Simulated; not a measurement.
**La2MgTiO6: field gradients at two levels of theory**

Cell: a structure deposited in the COD, its atoms then relaxed with PBE in this cell.

Space group P2_1/c (No. 14); a = 5.5467, b = 5.5616, c = 9.6026 Å, β = 125.24°.

```csv
site,Wyckoff,site symmetry,x,y,z
La,4e,1,0.7438,0.0339,0.7507
Mg,2c,-1,0.0000,0.0000,0.5000
Ti,2b,-1,0.5000,0.5000,0.5000
O9,4e,1,0.2623,0.2930,0.5416
O13,4e,1,0.3370,0.7814,0.5432
O17,4e,1,0.8234,0.4822,0.7434
```

One atom of each set is listed.

First run. All values are calculated (DFT, PBE, plane waves and PAW, scalar-relativistic, 420 eV cutoff, Γ-centred 5×4×3 k-points, Fermi–Dirac smearing 0.02 eV), not measured.

```
site  V_zz (10²¹ V/m²)     η
  La            -11.52  0.33
  Mg             -0.15  0.82
  Ti             -0.68  0.59
  O9              1.35  0.51
 O13              1.30  0.83
 O17             -0.84  0.78
```

Second run. The same atoms and settings, except that the functional is r2SCAN and the cutoff is 500 eV.

Question: What does the second run give?

Answer: 

```
site    V_zz     η  change of V_zz
  La  -11.79  0.35           -0.27
  Mg   -0.15  0.76            0.00
  Ti   -0.66  0.58           +0.02
  O9    1.26  0.71           -0.09
 O13   -1.24  0.96               –
 O17   -0.91  0.51           -0.07
```

The largest change of V_zz along a kept axis is on La, from -11.52 to -11.79. In per cent, |V_zz| changes by +2 on La, -3 on Ti, -7 to +8 on O (all sites that start above 0.5, bar those whose gradient vanishes or changes sign or whose main axis turns by over 40°). Where |V_zz| stays above 0.1 and the axes keep their order, η moves most on O17, from 0.78 to 0.51. On O13 the largest principal value lies along another axis in the second run, so the two V_zz can't be compared directly.

Without spin–orbit coupling (the program notes it for La) the gradients can shift by some per cent, and by up to a factor of two, as the program warns.
For the first run: At this cell the principal stresses reach 5 GPa in size with PBE, which can matter for small gradients.

Time and hardware: of two timed runs behind this (inputs of 20 atoms), the shorter took 77 s of wall time and the longer 2.5 min, on one thread of Intel Xeon Platinum 8488C (Sapphire Rapids). Launch command: `dft run input.yaml --threads 1 --pin off --max-ram 3072MiB --backend cpu --events-out ev --progress --plain --runs-dir out`. The hosts were shared, so the times are rough. The program was a development build.
